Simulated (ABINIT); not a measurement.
# HfS2 (P-3m1) in ABINIT: a series of runs, part 3 of 3

ABINIT 10.8.3 (patched build).

### Step 4. Single point, PBE

Input file run.abi:

```
pp_dirpath "./"
pseudos "Hf.GGA_PBE-JTH.xml, S.GGA_PBE-JTH.xml"

acell 6.8779684858 6.8779684858 11.4433545989
rprim
     1.0000000000     0.0000000000     0.0000000000
    -0.5000000000     0.8660254038     0.0000000000
     0.0000000000     0.0000000000     1.0000000000
ntypat 2
znucl 72 16
natom 3
typat 1 2 2
xred
     0.0000000000     0.0000000000     0.0000000000
     0.3333333333     0.6666666667     0.2360479500
     0.6666666667     0.3333333333     0.7639520500

ecut 20.0
pawecutdg 40.0

kptopt 1
ngkpt 3 3 2
nshiftk 1
shiftk 0.0 0.0 0.0

ixc 11

nband 16
occopt 3
tsmear 0.00183747

nstep 100
tolvrs 1.0e-9

iomode 3
prtwf 0
prtden 0
prteig 0
prtebands 0
enunit 1
```

Potentials or basis: JTH PAW PBE v2.0.

The run is started by

```sh
$ abinit run.abi > log 2>&1
```

run.abo:

```text
.Version 10.8.3 of ABINIT
 Symmetries : space group P-3 m 1 (#164); Bravais hP (primitive hexag.)
================================================================================
 Values of the parameters that define the memory need of the present run
     intxc =       0    ionmov =       0      iscf =      17    lmnmax =      18
     lnmax =       6     mgfft =      48  mpssoang =       3    mqgrid =    3258
     natom =       3  nloc_mem =       2    nspden =       1   nspinor =       1
    nsppol =       1      nsym =      12    n1xccc =       1    ntypat =       2
    occopt =       3   xclevel =       2
       mpw =        2016          nfft =       43200          nkpt =           6
 PAW method is used; the additional fine FFT grid is defined by:
   mgfftf=        72    nfftf =    115200
================================================================================
================================================================================

--------------------------------------------------------------------------------
------------- Echo of variables that govern the present computation ------------
--------------------------------------------------------------------------------
 -outvars: echo values of preprocessed input variables --------
            acell      6.8779684858E+00  6.8779684858E+00  1.1443354599E+01 Bohr
              amu      1.78490000E+02  3.20660000E+01
             ecut      2.00000000E+01 Hartree
           enunit           1
              ixc          11
[... 225 lines left out ...]
total_energy_dc_eV  : -1.92792517349832E+03
...

--- !EnergyTermsWithPAWCore
iteration_state     : {dtset: 1, }
comment             : 'Components of total free energy, including PAW core contributions'
Total energy        : -1.58770459238411E+04
Total energy DC     : -1.58770459228979E+04
Total energy (eV)   : -4.32036429078818E+05
Total energy DC (eV): -4.32036429053152E+05
...

 Cartesian components of stress tensor (hartree/bohr^3)
  sigma(1 1)= -9.38428208E-05  sigma(3 2)=  0.00000000E+00
  sigma(2 2)= -9.38428212E-05  sigma(3 1)=  0.00000000E+00
  sigma(3 3)= -4.46253745E-05  sigma(2 1)=  0.00000000E+00

-Cartesian components of stress tensor (GPa)         [Pressure=  2.2783E+00 GPa]
- sigma(1 1)= -2.76095111E+00  sigma(3 2)=  0.00000000E+00
- sigma(2 2)= -2.76095112E+00  sigma(3 1)=  0.00000000E+00
- sigma(3 3)= -1.31292385E+00  sigma(2 1)=  0.00000000E+00

== END DATASET(S) ==============================================================
================================================================================

 -outvars: echo values of variables after computation  --------
            acell      6.8779684858E+00  6.8779684858E+00  1.1443354599E+01 Bohr
           etotal     -7.0849943331E+01
            fcart     -0.0000000000E+00 -0.0000000000E+00 -7.2280144832E-20
                       1.5659538009E-28 -9.0410384846E-29  6.2066726102E-04
                      -1.5659538009E-28  9.0410384846E-29 -6.2066726102E-04
            rprim      1.0000000000E+00  0.0000000000E+00  0.0000000000E+00
                      -5.0000000000E-01  8.6602540380E-01  0.0000000000E+00
                       0.0000000000E+00  0.0000000000E+00  1.0000000000E+00
           strten     -9.3842820841E-05 -9.3842821227E-05 -4.4625374523E-05
                       0.0000000000E+00  0.0000000000E+00  0.0000000000E+00
           xangst      0.0000000000E+00  0.0000000000E+00  0.0000000000E+00
                       1.0173469168E-16  2.1013610927E+00  1.4294031062E+00
                       1.8198320888E+00  1.0506805463E+00  4.6261593597E+00
             xred      0.0000000000E+00  0.0000000000E+00  0.0000000000E+00
                       3.3333333333E-01  6.6666666667E-01  2.3604795000E-01
                       6.6666666667E-01  3.3333333333E-01  7.6395205000E-01
 Calculation completed.
```

What came out:

| Quantity | Value |
| --- | --- |
| Free energy | -1927.9252 eV |
| Pressure | 2.3 GPa |
| Largest force | 0.032 eV/Å |
| Band gap on the k mesh | 1.37 eV, indirect (least direct gap 2.01 eV) |
| Valence electrons inside the program's atomic spheres | Hf 9.39; S 3.62 |

Forces in eV/Å, atoms in the order of the input:
```
Hf   0.000  0.000  0.000
S    0.000  0.000  0.032
S    0.000  0.000 -0.032
```

Levels at points of the mesh, in eV from the valence-band top:
```tsv
k point	band 9	band 10	band 11	band 12	band 13	band 14	band 15	band 16
(0.00, 0.00, 0.00)	-2.72	-0.03	0.00	0.00	2.01	2.01	2.67	5.55
(0.00, 0.00, 0.50)	-2.70	-1.57	-0.09	-0.09	1.98	1.98	2.93	5.90
```

Caveat: the k mesh is coarse (spacing up to 0.66 Å⁻¹), so the values aren't converged; spin-orbit coupling is left out, which moves the levels of the heavy elements; an odd mesh through Γ misses points on the zone boundary, where band edges often lie; this functional lacks dispersion, which binds the layers, so the pressure and a relaxed spacing across them are unreliable. As with any semilocal functional, this PBE gap is likely too small.

### Step 5. Single point, PBEsol

run.abi, as its differences from that of step 4:

```diff
@@ -3,3 +3,3 @@
 
-acell 6.8779684858 6.8779684858 11.4433545989
+acell 3.63966418 3.63966418 6.05556247 Angstrom
 rprim
@@ -21,3 +21,3 @@
 kptopt 1
-ngkpt 3 3 2
+ngkpt 10 10 6
 nshiftk 1
@@ -25,3 +25,3 @@
 
-ixc 11
+ixc -116133
 
@@ -29,3 +29,3 @@
 occopt 3
-tsmear 0.00183747
+tsmear 0.05 eV
 
@@ -39,2 +39 @@
 prtebands 0
-enunit 1
```

The run is started by

```sh
$ abinit run.abi > log 2>&1
```

The run converged. Its results:

| Quantity | Value |
| --- | --- |
| Free energy | -1928.5128 eV |
| Pressure | -1.7 GPa |
| Largest force | 0.045 eV/Å |
| Band gap on the k mesh | 1.11 eV, indirect (least direct gap 1.89 eV) |
| Valence electrons inside the program's atomic spheres | Hf 9.42; S 3.59 |

Forces in eV/Å, atoms in the order of the input:
```
Hf   0.000  0.000  0.000
S    0.000  0.000 -0.045
S    0.000  0.000  0.045
```

Stress tensor (GPa, compression positive):
```
-2.29  0.00  0.00
 0.00 -2.29  0.00
 0.00  0.00 -0.58
```

Levels at points of the mesh, in eV from the valence-band top:
| k point | band 8 | band 9 | band 10 | band 11 | band 12 | band 13 | band 14 | band 15 | band 16 |
| --- | --- | --- | --- | --- | --- | --- | --- | --- | --- |
| (0.00, 0.00, 0.00) | -2.75 | -2.75 | -0.06 | -0.03 | -0.03 | 1.97 | 1.97 | 2.64 | 5.59 |
| (0.50, 0.00, 0.00) | -2.87 | -2.44 | -2.41 | -1.77 | -1.24 | 1.26 | 4.02 | 4.02 | 6.28 |
| (0.00, 0.00, 0.50) | -2.73 | -2.73 | -1.64 | -0.12 | -0.12 | 1.94 | 1.94 | 2.89 | 5.89 |
| (0.50, 0.00, 0.50) | -3.34 | -2.55 | -2.28 | -1.06 | -0.90 | 1.11 | 4.01 | 4.06 | 5.77 |

Caveat: the PAW data sets were made with another functional, which shifts forces and pressure a little; spin-orbit coupling is left out, which moves the levels of the heavy elements; this functional lacks dispersion, which binds the layers, so the pressure and a relaxed spacing across them are unreliable.

### Step 6. Single point, r2SCAN

Input file run.abi:

```
# Pseudopotentials
pp_dirpath "./"
pseudos "Hf.GGA_PBE-JTH.xml, S.GGA_PBE-JTH.xml"

# Structure
acell 3*1.0
rprim
     6.8779684858     0.0000000000     0.0000000000
    -3.4389842429     5.9564954351     0.0000000000
     0.0000000000     0.0000000000    11.4433545989
ntypat 2
znucl 72 16
natom 3
typat 1 2 2
xred
     0.0000000000     0.0000000000     0.0000000000
     0.3333333333     0.6666666667     0.2360479500
     0.6666666667     0.3333333333     0.7639520500

# Plane-wave basis
ecut 653.073270 eV
pawecutdg 46.0

# k points
kptopt 1
ngkpt 3 3 2
nshiftk 1
shiftk 0.0 0.0 0.0

# Exchange and correlation
ixc -497498
usekden 1
pawxcdev 0

# Bands and occupations
nband 16
occopt 3
tsmear 0.05 eV

# SCF cycle
nstep 100
tolvrs 1.0e-7

# Output
iomode 3
prtwf 0
prteig 0
prtebands 0
prtvol 2
prtden 1
prtvha 1
prtvclmb 1
prtpot 1
```

Potentials or basis: JTH PAW PBE v2.0.

The run is started by

```sh
$ abinit run.abi > log 2>&1
```

Results (log left out):

```
Free energy                                           : -697.7479 eV
Pressure                                              : 1.2 GPa
Largest force                                         : 0.106 eV/Å
Band gap on the k mesh                                : 1.75 eV, indirect (least direct gap 2.37 eV)
Valence electrons inside the program's atomic spheres : Hf 9.36; S 3.62
```

Forces in eV/Å, atoms in the order of the input:
```
Hf   0.000  0.000  0.000
S    0.000  0.000 -0.106
S    0.000  0.000  0.106
```

Stress tensor (GPa, compression positive):
```
 1.90  0.00  0.00
 0.00  1.90  0.00
 0.00  0.00 -0.08
```

Levels at points of the mesh, in eV from the valence-band top:
| k point | band 8 | band 9 | band 10 | band 11 | band 12 | band 13 | band 14 | band 15 | band 16 |
| --- | --- | --- | --- | --- | --- | --- | --- | --- | --- |
| (0.00, 0.00, 0.00) | -2.82 | -2.82 | -0.01 | 0.00 | 0.00 | 2.37 | 2.37 | 3.10 | 6.02 |
| (0.00, 0.00, 0.50) | -2.79 | -2.79 | -1.58 | -0.09 | -0.09 | 2.34 | 2.34 | 3.40 | 6.27 |

Caveat: the k mesh is coarse (spacing up to 0.66 Å⁻¹), so the values aren't converged; totals of a meta-GGA on PAW files have another zero than those of a GGA; the PAW data sets were made with another functional, which shifts forces and pressure a little; spin-orbit coupling is left out, which moves the levels of the heavy elements; an odd mesh through Γ misses points on the zone boundary, where band edges often lie. r2SCAN opens gaps a little over a GGA but as a rule still falls short of measured ones.

### Step 7. Overview

| level | k mesh | cutoff (eV) | fine-grid cutoff | mesh quality | gap on the mesh (eV) | pressure (GPa) | largest force (eV/Å) |
| --- | --- | --- | --- | --- | --- | --- | --- |
| r2SCAN | 5 × 5 × 3 | 653 | 1251.72 eV | not flagged | 1.66 | 0.7 | 0.01 |
| PBE | 5 × 5 × 3 | 544 | 1088.46 eV | not flagged | 1.31 | 1.7 | 0.15 |
| PBE | 3 × 3 × 2 | 544 | 1088.46 eV | coarse | 1.37 | 2.3 | 0.03 |
| PBEsol | 10 × 10 × 6 | 544 | 1088.46 eV | not flagged | 1.11 | -1.7 | 0.05 |
| r2SCAN | 3 × 3 × 2 | 653 | 1251.72 eV | coarse | 1.75 | 1.2 | 0.11 |

Alike in all rows: task single point; potentials or basis JTH PAW PBE v2.0; no spin polarisation; cell as given; smearing fermi-dirac 0.05 eV.

Caveats: some runs use coarse meshes; spin-orbit coupling is left out, which moves the levels of the heavy elements; an odd mesh through Γ misses points on the zone boundary, where band edges often lie (some runs); the PAW data sets were made with another functional, which shifts forces and pressure a little (some runs); this functional lacks dispersion, which binds the layers, so the pressure and a relaxed spacing across them are unreliable (some runs); totals of a meta-GGA on PAW files have another zero than those of a GGA (some runs).

Absolute energies hang on the potentials; compare differences alone.

### Step 8. How close it comes

Step 2. The gap isn't set beside the measured one, since this odd mesh misses points on the zone boundary.

Step 3. The gap isn't set beside the measured one, since this odd mesh misses points on the zone boundary.

Step 5. A measured gap of HfS2 is 1.96 eV (indirect; quoted in “Stress-Tuned Optical Transitions in Layered 1T-MX2 (M=Hf, Zr, Sn; X=S, Se) Crystals”, 2022, pmc:9565717); the calculated 1.11 eV misses it by -0.85 eV. Spin-orbit coupling on Hf is left out. The value is that of PBEsol on a finite k mesh, which can miss the band edges, without temperature or zero-point motion. Semilocal functionals fall short of measured gaps as a rule. The cell is a database's relaxed one, not the measured one, which moves gaps too.
